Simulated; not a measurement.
Crystal: YbAg.

```
Yb Ag
1.0
     3.67870    0.00000    0.00000
     0.00000    3.67870    0.00000
     0.00000    0.00000    3.67870
Yb Ag
1 1
Direct
  0.50000 0.50000 0.50000
  0.00000 0.00000 0.00000
```

```yaml
Program: an electronic-structure code
Task: single point
Functional: PBE
Potentials_or_basis: built-in PAW
Cutoff: "420 eV (not typed: the program's choice for these potentials)"
k_mesh: 7 × 7 × 7
Occupations: fermi-dirac, width 0.05 eV
Spin: collinear spin, ferromagnetic start
Starting_moments: "[1.0, 0.0] μB"
```

On this cell: pressure -0.7 GPa; largest force zero by symmetry; net moment 0.00 μB per cell; band gap on the k mesh none (metal or under the smearing width).

The same run follows on a disturbed copy (atoms moved at random, drawn with an rms of 0.05 Å):

```xyz
2
Lattice="3.6787 0.0000 0.0000 0.0000 3.6787 0.0000 0.0000 0.0000 3.6787" Properties=species:S:1:pos:R:3 pbc="T T T"
Yb    1.8300    1.8321    1.8317
Ag   -0.0074    0.0450   -0.0518
```

Task: What does the disturbed cell give?

Result: The energy (extrapolated to zero smearing) moves by +2.8 meV/atom; pressure -0.6 GPa; largest force 0.164 eV/Å; net moment 0.00 μB per cell; band gap on the k mesh none (metal or under the smearing width).

Forces on the atoms (eV/Å):
```
Yb   0.005  0.125 -0.106
Ag  -0.005 -0.125  0.106
```

Stress tensor (GPa, compression positive):
```
-0.63  0.00  0.00
 0.00 -0.65 -0.06
 0.00 -0.06 -0.65
```

Caveats: spin-orbit coupling is left out, which moves the levels of the heavy elements; without U or exact exchange the f levels are misplaced, which can shift volumes; the starting moments weren't kept.

Timing: of two timed runs behind this (PBE single point; inputs of 2 atoms), the shorter took 3.2 s of wall time and the longer 43 s, on 2 threads of Arm Neoverse V1. Launch command: `dft run input.yaml --threads 2 --pin off --max-ram 5120MiB --backend cpu --events-out ev --progress --plain --runs-dir out`. The hosts were shared, and the program was a development build.
